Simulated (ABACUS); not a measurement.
**TiSe2: equation of state with PBE**

TiSe2:

```
Se Ti
1.0
     3.53600    0.00000    0.00000
    -1.76800    3.06227    0.00000
     0.00000    0.00000    6.00400
Se Ti
2 1
Direct
  0.66667 0.33333 0.74480
  0.33333 0.66667 0.25520
  0.00000 0.00000 0.00000
```

```
Program             : ABACUS 3.10.1
Task                : equation of state
Functional          : PBE
Potentials or basis : PseudoDojo NC SR 0.5 PBE stringent
Cutoff              : 1429 eV
Density cutoff      : 5714 eV
Basis               : TZDP LCAO (the cutoffs set its grid)
k mesh              : 8 × 8 × 5
Occupations         : fermi-dirac, width 0.05 eV
Spin                : no spin polarisation
```

```
Equilibrium volume                        : 22.16 Å³/atom
Bulk modulus at fixed shape and positions : 79 GPa
Pressure derivative of the bulk modulus   : 4.3 (rough: it moves with the points fitted)
```

Energy against volume, from the lowest point:
| volume (Å³/atom) | energy (meV/atom) |
| --- | --- |
| 20.371 | 41.22 |
| 21.237 | 10.10 |
| 22.104 | 0.00 |
| 22.971 | 6.93 |

All runs of the series together: 56 s on 4 threads of Intel(R) Xeon(R) Platinum 8488C (Sapphire Rapids) (shared host).

Caveat: the atomic orbitals were generated for these runs and aren't a published set; the cell was scaled at fixed shape and fractional positions, which overstates the stiffness of a crystal with free parameters, most of all of layers and chains; this functional lacks dispersion, which binds the layers, so the pressure and a relaxed spacing across them are unreliable; the basis of atomic orbitals isn't converged, which shifts pressures, moduli and gaps.
